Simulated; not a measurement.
Crystal: ZrPbO3.

```
Pb Zr O
1.0
     4.20893    0.00000    0.00000
     0.00000    4.20893    0.00000
     0.00000    0.00000    4.20893
Pb Zr O
1 1 3
Direct
  0.50000 0.50000 0.50000
  0.00000 0.00000 0.00000
  0.00000 0.50000 0.00000
  0.00000 0.00000 0.50000
  0.50000 0.00000 0.00000
```

The cell is a database's computed one.

Base run:

```yaml
Program: an electronic-structure code
Functional: r2SCAN
Potentials_or_basis: all-electron LAPW, scalar-relativistic
Cutoff: 317 eV (chosen from the basis error)
Basis_error_allowed: 0.002 eV/atom
k_mesh: 6 × 6 × 6
Occupations: fermi-dirac, width 0.05 eV
Spin: no spin polarisation
```

Its results: band gap on the k mesh 2.73 eV, indirect (least direct gap 2.86 eV); pressure -5.6 GPa.

Problem. The run is repeated on the same cell with these changes: functional from r2SCAN to LDA. What comes out?

Solution. Band gap on the k mesh 2.17 eV, indirect (least direct gap 2.32 eV); pressure -11.2 GPa.

r2SCAN gives the wider gap, since meta-GGAs in the generalised Kohn-Sham scheme recover part of the derivative discontinuity.

Caveats: spin-orbit coupling is left out, which as a rule narrows the gap of such compounds by several tenths of an eV.

Wall time of the runs with 5 atoms in the input: LDA band structure, 8.5 s; r2SCAN band structure, 11 s. They ran on 4 threads of Intel Xeon Platinum 8488C (Sapphire Rapids). This isn't a like-for-like benchmark. The hosts were shared, so the times are rough. The program was a development build.
